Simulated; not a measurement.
Where the states of SnPt lie

```cif
data_structure
_symmetry_space_group_name_H-M 'P 1'
_symmetry_Int_Tables_number 1
_cell_length_a 4.1014
_cell_length_b 4.1014
_cell_length_c 5.4405
_cell_angle_alpha 90.000
_cell_angle_beta 90.000
_cell_angle_gamma 120.000
_cell_volume 79.26
loop_
_atom_site_label
_atom_site_type_symbol
_atom_site_fract_x
_atom_site_fract_y
_atom_site_fract_z
_atom_site_occupancy
Sn1 Sn 0.33333 0.66667 0.25000 1
Sn2 Sn 0.66667 0.33333 0.75000 1
Pt1 Pt 0.00000 0.00000 0.00000 1
Pt2 Pt 0.00000 0.00000 0.50000 1
```

The runs use the primitive cell with vectors (4.101, 0.000, 0.000), (-2.051, 3.552, 0.000), (0.000, 0.000, 5.441) Å, to which the k mesh refers.

Conventional cell: a = 4.101 Å, b = 4.101 Å, c = 5.441 Å, α = 90.00°, β = 90.00°, γ = 120.00°. Sn (atom 1) has 6 Pt at 2.73 Å as nearest neighbours. Pt (atom 3) is surrounded by 2 Pt at 2.72 Å and 6 Sn at 2.73 Å.

The cell is COD entry 1537667, as deposited and not checked against the literature; nothing was relaxed.

Spin–orbit coupling is left out, though it moves levels of the heavy atoms by tenths of an eV or more.

The calculation used an electronic-structure code, DFT, PBEsol, all-electron LAPW, scalar-relativistic.

Settings: a Γ-centred 9×9×6 k mesh, Fermi–Dirac smearing of 0.08 eV, basis error target 0.5 meV/atom, no spin polarisation.

Where is the centre of the filled Pt 5d states between -14 eV and the top of the filled states?

-3.77 eV from the Fermi level.

Tabulate the density of states.

States per eV and cell, averaged over 0.4 eV, from -11.4 to 6.8 eV, with energies (bin centres) from the Fermi level; empty bins are left out. The partial columns, the largest 4 alone, are projections on Löwdin-orthogonalised atomic shells (those that the program's projection atoms carry: the occupied ones and, for some elements, an empty d or f shell; other empty shells have no column), summed over atoms of an element. Weights on diffuse s and p shells depend on that basis and aren't pure angular character.
```
E (eV)  total  Pt 5d  Sn 5p  Sn 5s  Pt 6s
 -11.3   0.11   0.00   0.01   0.05   0.05
 -10.9   0.31   0.00   0.03   0.14   0.13
 -10.5   0.45   0.00   0.07   0.20   0.17
 -10.1   0.58   0.01   0.10   0.26   0.19
  -9.7   0.72   0.03   0.14   0.34   0.20
  -9.3   0.95   0.07   0.17   0.46   0.22
  -8.9   1.34   0.18   0.21   0.69   0.25
  -8.5   1.70   0.32   0.17   0.98   0.20
  -8.1   3.08   0.82   0.16   1.96   0.10
  -7.7   0.58   0.19   0.04   0.33   0.03
  -7.3   0.15   0.04   0.01   0.09   0.01
  -6.9   0.47   0.20   0.10   0.07   0.08
  -6.5   0.86   0.40   0.22   0.09   0.14
  -6.1   1.19   0.58   0.33   0.11   0.15
  -5.7   2.45   1.31   0.77   0.11   0.23
  -5.3   6.66   4.49   1.80   0.09   0.23
  -4.9   3.57   2.66   0.72   0.04   0.12
  -4.5   4.37   3.21   0.90   0.06   0.16
  -4.1   5.22   4.23   0.74   0.08   0.11
  -3.7   5.00   3.97   0.73   0.11   0.13
  -3.3   7.95   6.77   0.64   0.16   0.28
  -2.9   6.41   5.64   0.39   0.09   0.20
  -2.5   3.56   2.80   0.45   0.12   0.13
  -2.1   4.45   3.68   0.50   0.16   0.04
  -1.7   1.92   1.16   0.47   0.18   0.06
  -1.3   1.60   0.69   0.64   0.16   0.06
  -0.9   1.39   0.54   0.63   0.12   0.05
  -0.5   1.70   0.60   0.85   0.14   0.06
  -0.1   1.52   0.51   0.76   0.14   0.05
   0.3   1.50   0.50   0.72   0.16   0.05
   0.7   1.66   0.55   0.77   0.20   0.06
   1.1   1.31   0.37   0.66   0.16   0.05
   1.5   1.32   0.31   0.68   0.21   0.04
   1.9   1.93   0.43   0.94   0.35   0.10
   2.3   1.01   0.19   0.53   0.16   0.06
   2.7   1.32   0.25   0.67   0.16   0.14
   3.1   1.93   0.31   1.04   0.18   0.21
   3.5   1.83   0.25   0.99   0.16   0.20
   3.9   1.58   0.19   0.83   0.12   0.25
   4.3   1.64   0.17   0.86   0.09   0.27
   4.7   1.70   0.16   0.93   0.06   0.26
   5.1   1.97   0.17   1.03   0.04   0.30
   5.5   2.57   0.15   1.03   0.04   0.49
   5.9   2.47   0.12   1.05   0.03   0.54
   6.3   2.30   0.10   0.87   0.07   0.56
   6.7   1.56   0.06   0.57   0.02   0.44
```

Timing: the run behind this (4 atoms in its input) took 91 s of wall time on one thread of Intel Xeon 6975P-C (Granite Rapids), with a peak memory of 0.92 GiB. The command was `dft run input.yaml --threads 1 --pin off --max-ram 4096MiB --backend cpu --events-out ev --progress --plain --runs-dir out`. The host was shared with other jobs. The program was a development build.
